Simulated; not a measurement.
# SnS: normal modes, part 3 of 4

The task, for SnS: relax the cell and get the zone-centre phonons.

DFT PBEsol, scalar-relativistic, plane waves, PAW.

**4. Relaxing again on a mesh for the new cell**

The COD cell was measured well above room temperature, so it is larger than a cold one.

input.yaml

```yaml
crystal:
  lattice:
    - [2.0189682987, -5.6517443955, 0.0]
    - [2.0189682987, 5.6517443955, 0.0]
    - [0.0, 0.0, 4.0391875717]
  atoms:
    - { symbol: Sn, position: [0.8767514138, 0.1232485862, 0.25] }
    - { symbol: Sn, position: [0.1232485862, 0.8767514138, 0.75] }
    - { symbol: S, position: [0.647754142, 0.352245858, 0.25] }
    - { symbol: S, position: [0.352245858, 0.647754142, 0.75] }
basis:
  ecutwfc: 420
kpoints:
  mp_grid: { grid: [10, 10, 10] }
hamiltonian:
  xc: pbesol
scf:
  occupations: { method: gaussian, width: 0.01 }
output:
  forces: true
  stress: true
  eigenvalues: true
  write_density: true
  write_potential: true
  elf: true
  volumetric_format: npy
relax:
  adjacent_minimum: "off"
  f_tol: 0.005
  max_steps: 80
  cell: { stress_tol: 0.05 }
```

Run with:

```console
$ dft run input.yaml --threads 2 --pin off --max-ram 5120MiB --backend cpu --events-out ev --progress --plain --runs-dir out
```

Log, shortened:

```text
Warning: RAYON_NUM_THREADS=2 ignored (pool sized by the plan → 2); use --threads N
[...]
Pseudopotentials: kind: paw
Pseudopotential: Sn, paw, valence charge 14, recommended cutoff 420 eV (normal), Sn.paw
Pseudopotential: S, paw, valence charge 6, recommended cutoff 420 eV (normal), S.paw
Functional definition: PBEsol
[...]
Crystal: 4 atoms, lattice volume = 92.180 Å³
[...]
  cell:  # Å, volume = 92.1799 Å³
    - [2.0189682987, -5.6517443955, 0.0]
    - [2.0189682987, 5.6517443955, 0.0]
    - [0.0, 0.0, 4.0391875717]
  atoms:
    - { symbol: Sn, position: [0.8767514138, 0.12324858620000001, 0.25] }
    - { symbol: Sn, position: [0.12324858620000001, 0.8767514138, 0.75] }
    - { symbol: S, position: [0.647754142, 0.35224585799999997, 0.25] }
    - { symbol: S, position: [0.35224585799999997, 0.647754142, 0.75] }
```

It took 29 s on 2 threads of Arm Neoverse V1, shared host; peak memory 0.62 GiB.

Step by step:

```
step  energy from step 1 (eV/cell)  largest force component (eV/Å)  pressure (GPa)  volume (Å³)
   1                        0.0000                          0.0019            0.01        92.18
   2                        0.0000                          0.0019            0.01        92.18
```

Step 1 is the start. Step 2 repeats the geometry before it on a plane-wave basis chosen anew for that cell, so its energy need not be comparable with the rows above.

Lengths and angles in the start's conventional setting:

|  | before | after | change |
| --- | --- | --- | --- |
| a (Å) | 4.038 | 4.038 | 0.0 % |
| b (Å) | 11.303 | 11.303 | 0.0 % |
| c (Å) | 4.039 | 4.039 | 0.0 % |
| volume (Å³/atom) | 23.04 | 23.04 | 0.0 % |
| shortest distance (Å) | 2.588 | 2.588 | 0.0 % |
| space group (0.01 Å) | Cmcm | Cmcm | same |

The run keeps the 8 symmetry operations of the start, so it could not have lowered the symmetry.

The maps below are laid out on this run's own conventional cell (a, b, c = 4.038, 11.303, 4.039 Å).

Density in a lattice plane of the grid's cell (edges 11.30 and 4.04 Å, at 0.000 of the third edge), which holds Sn and S.

Ten even steps from ' ' (0.03 e/Å³) to '@' (15.61 e/Å³):
```
                                        ..--..  
                                        --@@==  
                                        ..--..  
                                                
    ..--..                                      
    ==@@--                                      
    ..--..                                      
                                                
```
Columns run along the first of these edges and rows up along the second, over one cell in 24 and 8 even steps from the bottom left corner. Atoms in the plane (fractional): Sn at (0.12, 0.25), Sn at (0.88, 0.75), S at (0.35, 0.25), S at (0.65, 0.75).

ELF in the same plane.

Ten even steps from '0' (0.00) to '9' (0.86):
```
411110013310079879622125
610000000000189209730004
411110013310079879622125
244332379972027997323344
452122697897001331001111
640003790298100000000001
452122697897001331001111
244332379972027997323344
```
Columns run along the first of these edges and rows up along the second, over one cell in 24 and 8 even steps from the bottom left corner. Atoms in the plane (fractional): Sn at (0.12, 0.25), Sn at (0.88, 0.75), S at (0.35, 0.25), S at (0.65, 0.75).

Both are smooth fields of the valence electrons: close to the nuclei they are not physical.

Maxima of ELF outside the ion cores: 0.87 in the shell around S, 0.8 Å from S; 0.52 beside Sn, off the lines to its neighbours, 1.4 Å from Sn.

**5. Changing settings: dispersion d4, n_extra_bands 8**

input.yaml, as its differences from that of step 4:

```diff
@@ -16,16 +16,9 @@
   xc: pbesol
+  dispersion: d4
 scf:
   occupations: { method: gaussian, width: 0.01 }
+  n_extra_bands: 8
 output:
   forces: true
+  eigenvalues: true
   stress: true
-  eigenvalues: true
-  write_density: true
-  write_potential: true
-  elf: true
-  volumetric_format: npy
-relax:
-  adjacent_minimum: "off"
-  f_tol: 0.005
-  max_steps: 80
-  cell: { stress_tol: 0.05 }
```

Run with:

```console
$ dft run input.yaml --threads 2 --pin off --max-ram 5120MiB --backend cpu --events-out ev --progress --plain --runs-dir out
```

Log, shortened:

```text
Warning: RAYON_NUM_THREADS=2 ignored (pool sized by the plan → 2); use --threads N
scf.n_extra_bands = 8 over 20 filled bands (N_el = 40.0): the run solves 28 bands
[...]
[... 4 set-up lines as earlier in the session ...]
[...]
Crystal: 4 atoms, lattice volume = 92.180 Å³
[...]
--- Forces (eV/Å), atoms counted from 1 ---
  atom   1  Sn     0.00000000    -0.00112302     0.00000000
  atom   2  Sn     0.00000000     0.00112302     0.00000000
  atom   3  S      0.00000000     0.00257603     0.00000000
  atom   4  S      0.00000000    -0.00257603     0.00000000
[...]
--- Stress (GPa, compression-positive) ---
       -1.445109       0.000000       0.000000
        0.000000      -1.467616       0.000000
        0.000000       0.000000      -1.465011
  P = ⅓ Tr σ = -1.4592 GPa (-14.592 kbar)
--- Band table (eV; the first three rows and the last of 186) ---
[...]
```

Wall time 14 s (2 threads of Arm Neoverse V1, shared host); peak memory 0.62 GiB.

| run | ending | energy change | pressure (GPa) | gap (eV) | force (eV/Å) | cycles | time |
| --- | --- | --- | --- | --- | --- | --- | --- |
| step 4 | converged | 0 | 0.0 | 0.03 | 0.00 | - | 29 s |
| variant | converged | -222.5 meV/atom (offset of the dispersion model) | -1.5 | 0.03 | 0.00 | 7 | 14 s |

Changing the dispersion term and band count moves the energy by -222.5 meV/atom, and the pressure goes from 0.0 to -1.5 GPa. The dispersion term adds attraction between atoms and pulls the pressure down.

**6. The reference: the undisturbed cell on the scan's mesh**

input.yaml

```yaml
crystal:
  lattice:
    - [4.0379365974, 0.0, 0.0]
    - [2.0189682987, 5.6517443955, -4.0391875717]
    - [2.0189682987, 5.6517443955, 4.0391875717]
  atoms:
    - { symbol: Sn, position: [0.8767514138, 0.4982485862, 0.7482485862] }
    - { symbol: Sn, position: [0.8767514138, 0.9982485862, 0.2482485862] }
    - { symbol: Sn, position: [0.1232485862, 0.0017514138, 0.7517514138] }
    - { symbol: Sn, position: [0.1232485862, 0.5017514138, 0.2517514138] }
    - { symbol: S, position: [0.647754142, 0.727245858, 0.977245858] }
    - { symbol: S, position: [0.647754142, 0.227245858, 0.477245858] }
    - { symbol: S, position: [0.352245858, 0.772754142, 0.522754142] }
    - { symbol: S, position: [0.352245858, 0.272754142, 0.022754142] }
basis:
  ecutwfc: 420
kpoints:
  mp_grid: { grid: [12, 12, 12] }
hamiltonian:
  xc: pbesol
scf:
  occupations: { method: gaussian, width: 0.15 }
output:
  forces: true
  stress: true
  eigenvalues: true
  write_density: true
  write_potential: true
  elf: true
  volumetric_format: npy
```

Run with:

```console
$ dft run input.yaml --threads 2 --pin off --max-ram 5120MiB --backend cpu --events-out ev --progress --plain --runs-dir out
```

Log:

```text
Warning: RAYON_NUM_THREADS=2 ignored (pool sized by the plan → 2); use --threads N
[... 7 set-up lines as earlier in the session ...]
Crystal: 8 atoms, lattice volume = 184.360 Å³
Basis set: ecut = 420 eV, 3605 PW (Γ), exchange–correlation on 54×100×100 points (8 copies of the dense FFT grid, shifted against one another)
Bands: 48, of which v1, the nominal top of the filled ones, is band 40 counted from 1 (39 counted from 0)
Symmetry: 16 space group operations
Space group: Cmcm (ITA 63), of the structure as read, at distance tolerance 5.7e-5 Å
k-points: 280 of 1728
[... 10 set-up lines as earlier in the session ...]
SCF iter   1: F=—  HF=-27342.532594 eV  |F-HF|=—  |Δ(HF+E_count)|=         —  Δρ=5.14e-3  dr2=8.13e-2  ethr=1.77e-3  ⟨swp⟩=7.4  Hψ=54865  notcnv=0
preconditioner: auto → Kerker (q_TF=auto, 2.374 Å⁻¹)  [metal: Δε(μ)=0.067 eV  Ē_g=16.153 eV  σ=0.150 eV  W_gap=0.24  n_scr=46 (ndim 8)  ℏωp=24.5 eV  f_vac=0.000  D(μ)=0.09/eV (n_scr^D=0)]
SCF iter   2: F=—  HF=-27342.509299 eV  |F-HF|=—  |Δ(HF+E_count)|=   2.33e-2  Δρ=2.35e-3  dr2=1.59e-2  ethr=1.02e-4  ⟨swp⟩=1.4  Hψ=16832  notcnv=0  defer=2
SCF iter   3: F=—  HF=-27342.505126 eV  |F-HF|=—  |Δ(HF+E_count)|=   4.17e-3  Δρ=5.49e-4  dr2=5.39e-4  ethr=1.99e-5  ⟨swp⟩=3.0  Hψ=24035  notcnv=0  defer=2
SCF iter   4: F=—  HF=-27342.505150 eV  |F-HF|=—  |Δ(HF+E_count)|=   2.33e-5  Δρ=1.94e-4  dr2=8.69e-5  ethr=6.73e-7  ⟨swp⟩=2.0  Hψ=23995  notcnv=0  defer=2
SCF iter   5: F=—  HF=-27342.505090 eV  |F-HF|=—  |Δ(HF+E_count)|=   5.93e-5  Δρ=6.27e-5  dr2=1.11e-5  ethr=1.09e-7  ⟨swp⟩=2.2  Hψ=23524  notcnv=0  defer=2
SCF iter   6: F=—  HF=-27342.505090 eV  |F-HF|=—  |Δ(HF+E_count)|=   4.20e-7  Δρ=1.15e-5  dr2=4.13e-7  ethr=1.39e-8  ⟨swp⟩=2.1  Hψ=23974  notcnv=0  defer=2
SCF iter   7: F=-27342.505090 eV  HF=-27342.505090 eV  |F-HF|=1.03e-8  |Δ(HF+E_count)|=   8.85e-9  Δρ=3.09e-6  dr2=3.72e-8  ethr=1.25e-10  ⟨swp⟩=14.4  Hψ=96398  notcnv=0
SCF 1 converged in 7 iterations: F = -27342.505090 eV  dr2 = 3.72e-8
SCF converged after 7 iterations
Free energy (F): -27342.505090 eV
Harris-Foulkes:  -27342.505090 eV  (|F-HF|=1.03e-8)
Internal energy: -27342.504284 eV  (E = F + TS)
E sigma→0 (E₀):  -27342.504687 eV
Entropy (-TS):   -0.000806 eV (-0.101 meV/atom)
Fermi energy:    9.148017 eV
--- Per-component energies (eV) ---
  E_band       = -362.163751
  E_kinetic    = 1169.856292
  E_local      = -4113.196703  (includes V_loc(G=0)·N_el)
  E_nonlocal   = -8.467550
  E_hartree    = 2375.070031
  E_xc         = -1904.858731
  E_vxc        = -740.280594  (∫ρ·V_xc dr)
  E_paw        = -18585.871424  (= ΣΔE_a)
  E_vpaw       = -1420.220372  (= ΣTr[D̂ρ^β])
  E_aug_tail   = 0.000005  (compensation charges beyond the density's cutoff)
  E_ewald      = -6276.423360
  E_core_change = 1.387156  (= ΣΔE_core)
  E_smearing   = -0.000806  (= −TS)
  E_closure    = 0.000000  (closes the sum)
  Σ components = -27342.505090   (vs F -27342.505090, Δ=0.00e0)
--- Forces (eV/Å), atoms counted from 1 ---
  atom   1  Sn     0.00000000    -0.00108761     0.00000000
  atom   2  Sn     0.00000000    -0.00108761     0.00000000
  atom   3  Sn    -0.00000000     0.00108761     0.00000000
  atom   4  Sn     0.00000000     0.00108761     0.00000000
  atom   5  S     -0.00000000    -0.00020839    -0.00000000
  atom   6  S     -0.00000000    -0.00020839    -0.00000000
  atom   7  S      0.00000000     0.00020839    -0.00000000
  atom   8  S      0.00000000     0.00020839    -0.00000000
  max |Σ_I F_I| component: 1.91e-17 eV/Å
--- Stress (GPa, compression-positive) ---
       -0.006002      -0.000000       0.000000
        0.000000       0.005491       0.000000
        0.000000       0.000000      -0.020701
  P = ⅓ Tr σ = -0.0071 GPa (-0.071 kbar)
--- Band table (eV; the first three rows and the last of 280) ---
  k-point 0: bands = ["-12.4243", "-12.4182", "-12.4115", "-12.4115", "-12.4054", "-12.4054", "-12.3954", "-12.3940", "-12.3933", "-12.3913", "-12.3812", "-12.3812", "-12.3597", "-12.3484", "-12.3458", "-12.3458", "-12.3453", "-12.3288", "-12.3288", "-12.3013", "-5.2039", "-3.8530", "-3.8530", "-3.2507", "0.8156", "0.8156", "2.9088", "3.0816", "4.1527", "4.9720", "5.3615", "6.2223", "6.6163", "6.6163", "6.7826", "6.8428", "6.8428", "7.7917", "7.7917", "8.2025", "10.8922", "10.8922", "11.2852", "11.2852", "11.7720", "11.7720", "12.2827", "12.9662"]
  k-point 1: bands = ["-12.4234", "-12.4183", "-12.4134", "-12.4094", "-12.4064", "-12.4042", "-12.3970", "-12.3947", "-12.3912", "-12.3909", "-12.3826", "-12.3800", "-12.3597", "-12.3498", "-12.3483", "-12.3437", "-12.3431", "-12.3307", "-12.3276", "-12.3020", "-5.1890", "-3.9632", "-3.7628", "-3.2584", "0.7121", "0.9939", "2.7012", "3.2609", "4.1088", "5.0296", "5.3645", "6.2468", "6.4315", "6.6706", "6.7787", "6.8093", "6.8332", "7.7063", "8.0339", "8.1928", "10.5534", "11.0515", "11.1554", "11.4694", "11.6843", "12.1019", "12.2769", "12.9800"]
  k-point 2: bands = ["-12.4211", "-12.4185", "-12.4151", "-12.4073", "-12.4071", "-12.4027", "-12.3986", "-12.3965", "-12.3914", "-12.3872", "-12.3844", "-12.3790", "-12.3596", "-12.3516", "-12.3506", "-12.3411", "-12.3404", "-12.3336", "-12.3269", "-12.3040", "-5.1448", "-4.0939", "-3.6889", "-3.2807", "0.6845", "1.2405", "2.4033", "3.4837", "3.9817", "5.1913", "5.3758", "6.2404", "6.3168", "6.3280", "6.7767", "6.8869", "6.9009", "7.6622", "8.1674", "8.3979", "10.1277", "11.0951", "11.1196", "11.6965", "11.7943", "12.2517", "12.5380", "12.8564"]
  k-point 279: bands = ["-12.4282", "-12.4282", "-12.4196", "-12.4196", "-12.3957", "-12.3957", "-12.3905", "-12.3905", "-12.3891", "-12.3891", "-12.3656", "-12.3656", "-12.3582", "-12.3582", "-12.3486", "-12.3486", "-12.3420", "-12.3420", "-12.3134", "-12.3134", "-3.7492", "-3.7492", "-3.5821", "-3.5821", "1.0636", "1.0636", "2.0793", "2.0793", "4.4096", "4.4096", "4.7429", "4.7429", "5.7302", "5.7302", "6.2269", "6.2269", "6.6809", "6.6809", "7.2312", "7.2312", "11.0357", "11.0357", "12.0666", "12.0666", "12.1331", "12.1331", "12.7212", "12.7212"]
```

It took 99 s on 2 threads of Arm Neoverse V1, shared host; peak memory 1.6 GiB.

Density in a lattice plane of the grid's cell (edges 4.04 and 7.23 Å, at 0.002 of the third edge), which holds Sn.

Ten even steps from ' ' (0.04 e/Å³) to '@' (15.34 e/Å³):
```
                            
                            
......                      
::++++::                    
--%%@@++..                  
..--++==..                  
    ....                    
                            
                            
                            
                            
                            
                      ....  
..                  ..==++--
--                  ..++@@##
::                    ::++++
..                      ....
                            
                            
                            
```
Columns run along the first of these edges and rows up along the second, over one cell in 14 and 20 even steps from the bottom left corner. Atoms in the plane (fractional): Sn at (0.88, 0.25), Sn at (0.12, 0.75).

ELF in the same plane.

Ten even steps from '0' (0.00) to '9' (0.42):
```
99852111111368
99997421112699
76688632123688
20038752113687
10005763112577
51015754222357
66567654344345
45555443466543
23555432467643
22466422356653
22467532345553
43356543455555
65433334567656
67532224575101
27752113675000
27863113578300
78863222468865
99862211247999
98631111112589
55321000001245
```
Columns run along the first of these edges and rows up along the second, over one cell in 14 and 20 even steps from the bottom left corner. Atoms in the plane (fractional): Sn at (0.88, 0.25), Sn at (0.12, 0.75).

Both are smooth fields of the valence electrons: close to the nuclei they are not physical.

Maxima of ELF outside the ion cores: 0.87 in the shell around S, 0.8 Å from S; 0.52 beside Sn, off the lines to its neighbours, 1.4 Å from Sn.

The cell is repeated 2 times, 8 atoms in all. The reference gives a free energy of -27342.5051 eV, pressure -0.01 GPa, largest force 0.001 eV/Å and gap on the mesh 0.03 eV.

(Part 3 of 4 ends here.)
